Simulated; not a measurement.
Stiffness of MgRh from strained cells

```
CELL_PARAMETERS angstrom
3.09920 0.00000 0.00000
0.00000 3.09920 0.00000
0.00000 0.00000 3.09920
ATOMIC_POSITIONS crystal
Mg 0.00000 0.00000 0.00000
Rh 0.50000 0.50000 0.50000
```

Atoms are numbered in the order listed.

The cell is COD entry 1539836, as deposited and not checked against the literature; nothing was relaxed.

Spin polarisation is left out, and whether a magnetic state lies lower isn't shown here.

Level of theory: DFT, PBE, all-electron LAPW, scalar-relativistic.

The runs use a Γ-centred 13×13×13 k mesh, Fermi–Dirac smearing of 0.05 eV, basis error target 0.25 meV/atom, no spin polarisation.

The unstrained cell is at 2.70 GPa. Large strains and very small stresses are left out. Each strain is applied once, with fractional coordinates held (clamped ions), and σ below is the change of stress, positive in tension. One finite strain gives stress–strain coefficients at this pressure with an error of the order of the strain times third-order constants, a few per cent for each per cent of strain. In a metal the k mesh adds noise of tens of per cent to soft shears.

Q: With x and y strained by -1 %, z held, the run gives σxx = -3.00 GPa, σzz = -2.06 GPa and εxx = εyy = -0.0100. Which stiffness follows?

A: C12 = σzz/(2εxx) = 103 GPa and C11 + C12 = σxx/εxx = 300 GPa.

Q: Estimate the stiffness probed by this change, and the stress that it gives: z strained by -1.5 % at fixed volume.

A: σzz − σxx = -2.18 GPa and εzz − εxx = -0.0226, so C11 − C12 = (σzz − σxx)/(εzz − εxx) = 97 GPa.

Q: What do those two numbers (x and y strained by -1 %, z held) give for C11, and is the cell stable to tetragonal shear?

A: C11 = 300 − 103 = 197 GPa and C11 − C12 = 94 GPa: positive, so stable to it.

Q: Scaling the volume by 0.9800 and 1.0200 gives 5.39 GPa and 0.28 GPa. Combine this with the best C11 − C12 to estimate C11 and C12.

A: B = −ΔP/Δln V = 127.8 GPa = (C11 + 2 C12)/3; with C11 − C12 = 96.5 GPa, C11 = B + (2/3)(C11 − C12) = 192 GPa and C12 = B − (C11 − C12)/3 = 96 GPa.

Timing: 5 timed runs behind this (inputs of 2 atoms) took 20 to 25 s of wall time each (median 20 s), on one thread of Intel Xeon 6975P-C (Granite Rapids), where recorded. Some hosts were shared, and the program was a development build.
